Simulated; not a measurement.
# One structure, 5 elements: SrTe, YTe, TeRh, CdTe, SnTe

Plane-wave DFT with scalar-relativistic PAW potentials, cutoff 420 eV, Γ-centred meshes chosen by cell and gap, Gaussian smearing with energies taken to zero width. Every cell was relaxed (cell and atoms) in a run of its own, within the symmetry of its start. Functional: PBE.

All members share space group F-43m and the same sites; only the element on one set of sites changes (Sr, Y, Rh, Cd, Sn). Members needn't be the stable form of their composition. Energies over the elements, where given, are against the elements' standard states in the same functional (H₂, N₂, O₂ and halogens uncorrected, Hg as a solid). The first member:

Space group F-43m (No. 216). a = 7.464 Å, b = 7.464 Å, c = 7.464 Å, α = 90.00°, β = 90.00°, γ = 90.00°
```csv
atom,site,symmetry,x,y,z
Sr,4a,-43m,0.0000,0.0000,0.0000
Te,4d,-43m,0.2500,0.2500,0.7500
```

| compound | V (Å³/atom) | a (Å) | gap on mesh (eV) | energy over elements (eV/atom) |
| --- | --- | --- | --- | --- |
| SrTe | 51.99 | 7.464 | 2.75 | -1.476 |
| TeRh | 25.92 | 5.919 | 0.00 | -0.056 |
| CdTe | 36.25 | 6.619 | 0.58 | -0.464 |
| SnTe | 47.09 | 7.222 | 0.09 | -0.038 |

Problem. Predict the member with Y.

Solution. V (Å³/atom) 40.43, a (Å) 6.864, gap on mesh (eV) 0.00, energy over elements (eV/atom) -0.899. Interpolating linearly in position along the row between Sr and Rh would give 48.26 Å³/atom (19.4 % too large), with -1.273 eV/atom over the elements. Over the whole series the volume has no steady trend along the row (least for Rh); a gap opens only for Sr, Cd (gaps under about 0.1 eV aren't resolved; a zero can be real, or an error of the semilocal functional, which closes small gaps); binding against the elements is strongest for Sr.

Spin-orbit coupling is left out, which matters for the bands of heavy elements.

Time and hardware: 11 timed runs behind this took 2.7 s to 1.7 min of wall time each (median 7.6 s), on 1 to 4 threads of various AMD EPYC, Arm Neoverse and Intel Xeon processors (where recorded). Launch command of the longest: `dft run input.yaml --threads 1 --pin off --max-ram 2560MiB --backend cpu --events-out ev --progress --plain --runs-dir out`. Some hosts were shared, and the program was a development build.
